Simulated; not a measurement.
**Lattice vibrations of SrAlSi at Γ**

Level of theory: DFT LDA, scalar-relativistic, plane waves, PAW. Plane waves to 420 eV; Γ-centred k mesh 12×12×10; Fermi-Dirac smearing of 0.15 eV. No spin polarisation. Phonons by linear response, acoustic sum rule imposed.

Equilibrium structure at this level:
```xyz
3
Lattice="4.2067 0.0000 0.0000 -2.1034 3.6432 0.0000 0.0000 0.0000 4.5811" Properties=species:S:1:pos:R:3 pbc="T T T"
Sr    0.0000    0.0000    0.0000
Al    2.1034    1.2144    2.2906
Si    0.0000    2.4288    2.2906
```

In a metal, frequencies and elastic constants depend on the k mesh and the smearing, soft modes and shear constants most.

Q: Is this structure stable against zone-centre distortions?

A: Yes, at Γ: no optical mode is imaginary. Strains and other wave vectors aren't tested by this run.

Q: List the optical modes at Γ (i marks imaginary ones).

A:
| frequency (THz) | degeneracy |
| --- | --- |
| 3.53 | 1 |
| 4.91 | 2 |
| 5.57 | 1 |
| 13.16 | 2 |

The LDA phonon run behind this took 69 s of wall time on one thread (processor not recorded). The program was a development build.
